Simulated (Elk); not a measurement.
**MnNi₃ (Pm-3m): spin–orbit coupling with moments along z; Kerr spectrum broadened by 0.2 eV**

Computed with DFT, PBE, all-electron APW+lo, Dirac cores, scalar-relativistic bands with second-variational spin-orbit coupling in Elk 11.2.3 with local patches.

Command: `OMP_NUM_THREADS=2 elk`

```
tasks
  0
  15

xctype
  20

rgkmax
  7.5

gmaxvr
  14.0

lmaxapw
  9

lmaxo
  7

lmaxi
  2

nrmtscf
  1.5

nempty
  14

epspot
  1e-06

epsengy
  1e-05

maxscl
  160

lradstp
  4

swidth
  0.0011025

reducebf
  0.5

spinpol
  .true.

cmagz
  .true.

spinorb
  .true.

sppath
  './'

avec
  6.78978596578 0.00000000000 0.00000000000
  0.00000000000 6.78978596578 0.00000000000
  0.00000000000 0.00000000000 6.78978596578

atoms
  2
  'Mn.in'
  1
  0.000000000000 0.000000000000 0.000000000000   0.00000 0.00000 -0.50000
  'Ni.in'
  3
  0.000000000000 0.500000000000 0.500000000000   0.00000 0.00000 -0.50000
  0.500000000000 0.000000000000 0.500000000000   0.00000 0.00000 -0.50000
  0.500000000000 0.500000000000 0.000000000000   0.00000 0.00000 -0.50000

ngridk
  7 7 7

wplot
  90 100 1
  0 0.33
```

Muffin-tin radii in the species files: Mn 2.21, Ni 2.21 bohr. Elk works in atomic units; in this build a moment starts against its seed field.

Run 2 in the same folder changes elk.in so:

```diff
 tasks
-  0
+  1
   15
+  120
 
 epspot
-  1e-06
+  0.0001
 
 epsengy
-  1e-05
+  0.001
 
 maxscl
-  160
+  25
 
 ngridk
-  7 7 7
+  11 11 11
```

Run 3 in the same folder changes elk.in so:

```diff
 tasks
-  1
-  15
-  120
+  122
 
 swidth
-  0.0011025
+  0.00735
 
 spinorb
+  .true.
+
+intraband
   .true.
```

LSJ.OUT:

```
Expectation values are computed only over the muffin-tin

Species : 1 (Mn)
 atom : 1
  L :  -0.5714438904E-18  0.2314570535E-17  0.8990592320E-02
  S :   0.1495364873E-19  0.4103922839E-19   1.613682238    
  J :  -0.5564902416E-18  0.2355609763E-17   1.622672831    

Species : 2 (Ni)
 atom : 1
  L :   0.1454188426E-17 -0.3924812517E-18  0.2718160223E-01
  S :  -0.1192686926E-19  0.1552886585E-18  0.2820078062    
  J :   0.1442261557E-17 -0.2371925932E-18  0.3091894084    
 atom : 2
  L :   0.3924812517E-18  0.1454188426E-17  0.2718160223E-01
  S :  -0.1552886585E-18 -0.1192686926E-19  0.2820078062    
  J :   0.2371925932E-18  0.1442261557E-17  0.3091894084    
 atom : 3
  L :  -0.1162824650E-17  0.2686290139E-17  0.2376120819E-01
  S :   0.1571763848E-19 -0.3521646495E-19  0.2823031566    
  J :  -0.1147107012E-17  0.2651073674E-17  0.3060643648
```

PLASMA_11.OUT:

```
  0.1789071316     : plasma frequency
```

INFO.OUT of the last self-consistent run, last loops:

```


┌─────────────────┐
│ Loop number : 8 │
└─────────────────┘

Energies :
 Fermi                       :     0.29888100475063
 sum of occupied eigenvalues :     -3291.4625778621
 electron kinetic            :      5808.3045523978
 core electron kinetic       :      5213.8527170945
 Coulomb                     :     -11286.329256324
 Coulomb potential           :     -8783.9840940152
 nuclear-nuclear             :     -1003.9643648119
 electron-nuclear            :     -11817.898088535
 Hartree                     :      1535.5331970227
 Madelung                    :     -6894.3372093165
 xc potential                :     -315.54855674346
 xc effective B-field        :    -0.23451402833999
 external B-field            :      0.0000000000000
 exchange                    :     -237.98656126583
 correlation                 :     -5.1524153383059
 electron entropic           :    -0.39839241400886E-03
 total energy                :     -5721.1640789228
 (external B-field energy excluded from total)

Density of states at Fermi energy :    98.72026678
 (states/Hartree/unit cell)

Estimated indirect band gap :   0.1964025057E-03
 from k-point 7 to k-point 46
Estimated direct band gap   :   0.2728490847E-02
 at k-point 46

Charges :
 core                        :    46.00000000
 valence                     :    63.00000000
 interstitial                :    4.945719628
 muffin-tins (core leakage)
  species : 1 (Mn)
   atom 1                    :    23.41645521     ( -0.7543832030E-06)
  species : 2 (Ni)
   atom 1                    :    26.87928531     (  0.7536878069E-03)
   atom 2                    :    26.87928531     (  0.7536878069E-03)
   atom 3                    :    26.87925454     (  0.7536854080E-03)
 total in muffin-tins        :    104.0542804
 total calculated charge     :    108.9971835
 total charge                :    109.0000000
 error                       :   0.2816516074E-02

Moments :
 interstitial                :  -0.4114972662E-01
 muffin-tins
  species : 1 (Mn)
   atom 1                    :    3.227540261
  species : 2 (Ni)
   atom 1                    :   0.5645352585
   atom 2                    :   0.5645352585
   atom 3                    :   0.5651856847
 total in muffin-tins        :    4.921796463
 total moment                :    4.880646736

RMS change in Kohn-Sham potential (target) :   0.8593716673E-04 (  0.1000000000E-03)
Absolute change in total energy (target)   :   0.8026726118E-04 (  0.1000000000E-02)

Convergence targets achieved

┌─────────────────┐
│ Loop number : 9 │
└─────────────────┘

Energies :
 Fermi                       :     0.29887228582502
 sum of occupied eigenvalues :     -3291.4634452714
 electron kinetic            :      5808.3035530744
 core electron kinetic       :      5213.8519059242
 Coulomb                     :     -11286.329814792
 Coulomb potential           :     -8783.9838260332
 nuclear-nuclear             :     -1003.9643648119
 electron-nuclear            :     -11817.899510737
 Hartree                     :      1535.5340607568
 Madelung                    :     -6894.3379017753
 xc potential                :     -315.54871560793
 xc effective B-field        :    -0.23442911138693
 external B-field            :      0.0000000000000
 exchange                    :     -237.98656335309
 correlation                 :     -5.1524194513006
 electron entropic           :    -0.39819064664919E-03
 total energy                :     -5721.1656427125
 (external B-field energy excluded from total)

Density of states at Fermi energy :    98.62549016
 (states/Hartree/unit cell)

Estimated indirect band gap :   0.2043141335E-03
 from k-point 7 to k-point 46
Estimated direct band gap   :   0.2737645490E-02
 at k-point 46

Charges :
 core                        :    46.00000000
 valence                     :    63.00000000
 interstitial                :    4.945689249
 muffin-tins (core leakage)
  species : 1 (Mn)
   atom 1                    :    23.41644357     ( -0.7543841125E-06)
  species : 2 (Ni)
   atom 1                    :    26.87929940     (  0.7536880374E-03)
   atom 2                    :    26.87929940     (  0.7536880374E-03)
   atom 3                    :    26.87926837     (  0.7536857387E-03)
 total in muffin-tins        :    104.0543108
 total calculated charge     :    108.9971834
 total charge                :    109.0000000
 error                       :   0.2816567539E-02

Moments :
 interstitial                :  -0.4090783426E-01
 muffin-tins
  species : 1 (Mn)
   atom 1                    :    3.227328513
  species : 2 (Ni)
   atom 1                    :   0.5639934697
   atom 2                    :   0.5639934697
   atom 3                    :   0.5646198479
 total in muffin-tins        :    4.919935301
 total moment                :    4.879027466

┌──────────────────────────────┐
│ Self-consistent loop stopped │
└──────────────────────────────┘

Warning : core states of species 2 leak from the muffin-tin :   0.7536880374E-03

Wrote STATE.OUT
```

Site moments (μB): Mn1 3.23, Ni2 0.56, Ni3 0.56, Ni4 0.56. Cell moment 4.88 μB.

Elk makes no search for lower states. An unnamed-code run of the same cell ends with similar spin moments, but no second code checked the orbital moments or the optical spectrum, which moves with the basis, the empty states and the mesh. The magnetic state is the one that this cell and start allow. It needn't be the compound's measured order, which may need a larger cell or be absent.

It took 15 min on 2 threads of Arm Neoverse V2 (shared host), peak memory 0.69 GiB.
